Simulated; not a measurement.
TiPt: the change of pressure with volume scale

Periodic Kohn-Sham DFT of a crystal at fixed atoms, scaled to volume_scale times the given cell; pressure positive in compression, energy less spherical unpolarised free atoms, largest_vzz the field gradient of largest size among the nuclei. The results are calculated, by an electronic-structure code.

The cell before it is scaled or strained (space group Pm-3m, No. 221):
```
cell vectors (Å)
   3.1920     0.0000     0.0000
   0.0000     3.1920     0.0000
   0.0000     0.0000     3.1920
atoms (fractions of the cell vectors)
Ti  0.50000  0.50000  0.50000
Pt  0.00000  0.00000  0.00000
```

Settings of every row: method all-electron PAW; functional PBEsol; relativity scalar; k mesh 10x10x10; filling fermi-dirac; smearing width 0.05 eV; nucleus gaussian.

Atom start moment: 0 on all atoms.

Limits: no spin-orbit coupling on heavy atoms.

| row | volume scale | V (Å³/atom) | pressure (GPa) |
| --- | --- | --- | --- |
| 1 | 0.94 | 15.286 | 2.86 |
| 2 | 0.96 | 15.611 | ? |
| 3 | 0.98 | 15.936 | -5.337 |
| 4 | 0.99 | 16.099 | -7.106 |
| 5 | 1 | 16.261 | -8.777 |
| 6 | 1.01 | 16.424 | -10.351 |
| 7 | 1.02 | 16.587 | -11.835 |
| 8 | 1.04 | 16.912 | -14.555 |
| 9 | 1.06 | 17.237 | -16.968 |

Question: what pressure should row 2 give?

Worked fit of pressure. Take u = (V_r/V)^(2/3) − 1 with V_r = 16.343 Å³ an atom, which is twice the finite (Eulerian) strain; such expansions in the strain, on which the Birch-Murnaghan equation of state is built, carry the rest volume and the bulk modulus. The shown rows have u = 0.04558, 0.01695, 0.01008, 0.00336, -0.00329, -0.00983, -0.02256, -0.03488. Least squares give pressure = −9.5776 + 237.234 × u + 750.92 × u² + 682 × u³ GPa; a parabola predicts inner rows, each left out in turn, worse (root mean square 0.011 against 0.0037 GPa). The rows lie off it by 0.000, 0.000, 0.003, -0.005, -0.001, 0.003, 0.000, 0.000 (root mean square 0.0023 GPa). The pressure vanishes at u = 0.0361, or V = 15.5 Å³ an atom, and there the bulk modulus at fixed shape and fractions is B = −V dP/dV = (2/3)(1 + u) dP/du = 203 GPa. The withheld row has u = 0.03102, so the fit gives −9.5776 + 237.234 × (0.03102) + 750.92 × (0.03102)² + 682 × (0.03102)³ = -1.476 GPa.

The calculation gave -1.472 GPa. The fit lies 0.004 GPa (0.02 % of the column's range) below it; its largest miss of a shown row is 0.005 GPa.

Time and hardware: 9 timed runs behind this (inputs of 2 atoms) needed 6.2 to 16 s of wall time each (median 6.9 s), on one thread of Arm Neoverse V2. Launch command: `dft run input.yaml --threads 1 --pin off --max-ram 3072MiB --backend cpu --events-out ev --progress --plain --runs-dir out`. The hosts were shared with other jobs. The program was a development build.
